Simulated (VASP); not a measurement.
# MnRh (Pm-3m) in VASP: notebook, part 2 of 2

VASP 6.6.1. The steps go on from the part before.

### 3 Single point, PBE, collinear spin, ferromagnetic start

File INCAR:

```
ADDGRID  = False        
ALGO     = Normal         # electronic algorithm
EDIFF    = 0.01           # SCF threshold, eV
ENCUT    = 450            # plane-wave cutoff, eV
GGA      = PE             # functional
ISIF     = 2              # what is computed and relaxed
ISMEAR   = 0              # smearing method
ISPIN    = 2              # spin polarisation
LASPH    = True           # aspherical terms in the spheres
LCHARG   = False          # write CHGCAR
LMAXMIX  = 4              # l up to which the mixer works
LORBIT   = 11             # projections on sites
LREAL    = False          # projectors in reciprocal space
LWAVE    = False          # write WAVECAR
MAGMOM   = 0.6 4          # initial moments
NELM     = 100            # most SCF steps
PREC     = Accurate       # precision mode
SIGMA    = 0.15           # smearing width, eV
```

File KPOINTS:

```
k-points
0
Gamma
  11 11 11
```

File POSCAR:

```
MnRh
1.0
    3.0440000000      0.0000000000      0.0000000000
    0.0000000000      3.0440000000      0.0000000000
    0.0000000000      0.0000000000      3.0440000000
Rh Mn
1 1
Direct
    0.5000000000      0.5000000000      0.5000000000
    0.0000000000      0.0000000000      0.0000000000
```

Potentials or basis: VASP PAW PBE potentials, release 64 (Rh, Mn).

Started as:

```bash
cat potpaw_PBE.64/Rh/POTCAR potpaw_PBE.64/Mn/POTCAR > POTCAR
mpirun -np 1 vasp_std > vasp.out
```

OUTCAR:

```text
EDIFF = 0.01
   ENCUT = 450
   GGA = PE
   ISIF = 2
   ISMEAR = 0
   ISPIN = 2
   LASPH = True
   LORBIT = 11
   LREAL = False
   NELM = 100
   PREC = Accurate

 Found     56 irreducible k-points:

 Following reciprocal coordinates:
            Coordinates               Weight
  0.000000  0.000000  0.000000      1.000000
  0.090909  0.000000  0.000000      6.000000
  0.181818  0.000000  0.000000      6.000000
  0.272727  0.000000  0.000000      6.000000
  0.363636  0.000000  0.000000      6.000000
  0.454545  0.000000  0.000000      6.000000
   k-points           NKPTS =     56   k-points in BZ     NKDIM =     56   number of bands    NBANDS=     14
   number of dos      NEDOS =    301   number of ions     NIONS =      2
   total plane-waves  NPLWV =  13824
   dimension x,y,z NGX =    24 NGY =   24 NGZ =   24
   dimension x,y,z NGXF=    48 NGYF=   48 NGZF=   48
   ions per type =               1   1
   NGX,Y,Z   is equivalent  to a cutoff of  13.11, 13.11, 13.11 a.u.
   NGXF,Y,Z  is equivalent  to a cutoff of  26.21, 26.21, 26.21 a.u.
 SYSTEM =  unknown system
[... 264 lines left out ...]
      4       6.1962      1.00000
      5       6.1962      1.00000
      6       7.3233      1.00000
      7       8.1593      0.16241
      8       8.9366      0.00000
      9       8.9367      0.00000
     10       9.7222      0.00000
     11       9.7665      0.00000
     12      11.1861      0.00000
     13      23.5105      0.00000
     14      23.6655      0.00000

 [... further k-points ...]
[... 5 lines left out ...]
  --------------------------------------------------------------------------------------
  -------------------------------------------------------------------------------------
  Total       -0.1900147     -0.1900147     -0.1900147     -0.0000000      0.0000000     -0.0000000
  in kB      -10.7935407    -10.7935407    -10.7935407     -0.0000000      0.0000000     -0.0000000
  external PRESSURE =     -10.7935407 kB  Pullay stress =       0.0000000 kB

 VOLUME and BASIS-vectors are now :
 -----------------------------------------------------------------------------
  energy-cutoff  :      450.00
  volume of cell :       28.21
      direct lattice vectors                 reciprocal lattice vectors
     3.044000000  0.000000000  0.000000000     0.328515112  0.000000000  0.000000000
     0.000000000  3.044000000  0.000000000     0.000000000  0.328515112  0.000000000
     0.000000000  0.000000000  3.044000000     0.000000000  0.000000000  0.328515112

 POSITION                                       TOTAL-FORCE (eV/Angst)
 -----------------------------------------------------------------------------------
      1.52200      1.52200      1.52200         0.000000      0.000000      0.000000
      0.00000      0.00000      0.00000         0.000000      0.000000      0.000000
 -----------------------------------------------------------------------------------
    total drift:                                0.000000     -0.000000     -0.000000

  FREE ENERGIE OF THE ION-ELECTRON SYSTEM (eV)
  ---------------------------------------------------
  free  energy   TOTEN  =       -16.5838330338 eV

  energy  without entropy=      -16.5643116052  energy(sigma->0) =      -16.57407232

 total charge

# of ion       s       p       d       tot
------------------------------------------
    1        0.479   0.501   7.433   8.414
    2        0.350   0.335   4.919   5.603
--------------------------------------------------
tot          0.829   0.836  12.352  14.017

 magnetization (x)

# of ion       s       p       d       tot
------------------------------------------
    1       -0.024  -0.025   0.520   0.471
    2        0.022   0.010   3.449   3.481
--------------------------------------------------
tot         -0.002  -0.016   3.969   3.952
```

OSZICAR:

```text
N       E                     dE             d eps       ncg     rms          rms(c)
DAV:   1     0.741768509175E+02    0.74177E+02   -0.68467E+03  3288   0.111E+03
DAV:   2    -0.155021588726E+02   -0.89679E+02   -0.79435E+02  3190   0.233E+02
DAV:   3    -0.182621537148E+02   -0.27600E+01   -0.26683E+01  3880   0.517E+01
DAV:   4    -0.183047682512E+02   -0.42615E-01   -0.42574E-01  3652   0.517E+00
DAV:   5    -0.183062743462E+02   -0.15061E-02   -0.15060E-02  3362   0.114E+00    0.151E+01
DAV:   6    -0.249736742048E+02   -0.66674E+01   -0.44477E+01  3710   0.121E+02    0.410E+01
DAV:   7    -0.164050986512E+02    0.85686E+01   -0.20666E+01  4508   0.106E+02    0.772E+00
DAV:   8    -0.165847949873E+02   -0.17970E+00   -0.77127E-01  3920   0.149E+01    0.332E+00
DAV:   9    -0.165964494426E+02   -0.11654E-01   -0.53078E-02  4172   0.375E+00    0.191E+00
DAV:  10    -0.165854021419E+02    0.11047E-01   -0.14861E-02  1732   0.244E+00    0.872E-01
DAV:  11    -0.165838330338E+02    0.15691E-02   -0.47599E-03  1586   0.100E+00
   1 F= -.16583833E+02 E0= -.16574072E+02  d E =-.195214E-01  mag=     4.0824
```

stdout:

```text
POSCAR found type information on POSCAR RhMn
 POSCAR found :  2 types and       2 ions
 scaLAPACK will be used
 LDA part: xc-table for (Slater+PW92), standard interpolation
 POSCAR, INCAR and KPOINTS ok, starting setup
 FFT: planning ... GRIDC
 FFT: planning ... GRID_SOFT
 FFT: planning ... GRID
 WAVECAR not read
 entering main loop
```

Hardware: 1 thread of Intel Xeon Platinum 8488C (Sapphire Rapids), shared host.

The run converged, but some of its settings lie outside the range that counts as converged, so its numbers aren't taken as properties of the crystal.

What came out:

```yaml
Free_energy: -16.5838 eV
Pressure: -1.1 GPa
Band_gap_on_the_k_mesh: none (metal or under the smearing width)
Net_moment: 4.09 μB per cell
Site_moments: Rh +0.47; Mn +3.48 μB
Valence_electrons_inside_the_program's_atomic_spheres: Rh 8.41; Mn 5.60
```

### 4 Single point, PBE, collinear spin, ferromagnetic start

INCAR is that of step 3.

KPOINTS is that of step 3.

File POSCAR:

```
MnRh
1.0
    3.0440000000      0.0000000000      0.0000000000
    0.0000000000      3.0440000000      0.0000000000
    0.0000000000      0.0000000000      3.0440000000
Rh Mn
1 1
Direct
    0.5066550000      0.5293760000      0.4957500000
    0.0262590000      0.0024920000      0.0073970000
```

Started as:

```bash
cat potpaw_PBE.64/Rh/POTCAR potpaw_PBE.64/Mn/POTCAR > POTCAR
mpirun -np 1 vasp_std > vasp.out
```

Hardware: 1 thread of Intel Xeon Platinum 8488C (Sapphire Rapids), shared host.

The run converged, but some of its settings lie outside the range that counts as converged, so its numbers aren't taken as properties of the crystal.

Results:

```
Free energy                                           : -16.5504 eV
Pressure                                              : -0.4 GPa
Largest force                                         : 0.631 eV/Å
Band gap on the k mesh                                : none (metal or under the smearing width)
Net moment                                            : 4.08 μB per cell
Site moments                                          : Rh +0.47; Mn +3.47 μB
Valence electrons inside the program's atomic spheres : Rh 8.42; Mn 5.61
```

### 5 Single point, PBE, collinear spin, ferromagnetic start

Changes to INCAR since step 4:

```diff
@@ -2,3 +2,3 @@
 ALGO     = Normal         # electronic algorithm
-EDIFF    = 0.01           # SCF threshold, eV
+EDIFF    = 0.001          # SCF threshold, eV
 ENCUT    = 450            # plane-wave cutoff, eV
```

KPOINTS is that of step 4.

File POSCAR:

```
MnRh
1.0
    3.0440000000      0.0000000000      0.0000000000
    0.0000000000      3.0440000000      0.0000000000
    0.0000000000      0.0000000000      3.0440000000
Rh Mn
1 1
Direct
    0.5000000000      0.5000000000      0.5000000000
    0.0000000000      0.0000000000      0.0000000000
```

Started as:

```bash
cat potpaw_PBE.64/Rh/POTCAR potpaw_PBE.64/Mn/POTCAR > POTCAR
mpirun -np 1 vasp_std > vasp.out
```

The run converged, but some of its settings lie outside the range that counts as converged, so its numbers aren't taken as properties of the crystal.

Results:

| Quantity | Value |
| --- | --- |
| Free energy | -16.5842 eV |
| Pressure | -3.0 GPa |
| Band gap on the k mesh | none (metal or under the smearing width) |
| Net moment | 4.08 μB per cell |
| Site moments | Rh +0.48; Mn +3.48 μB |
| Valence electrons inside the program's atomic spheres | Rh 8.41; Mn 5.60 |
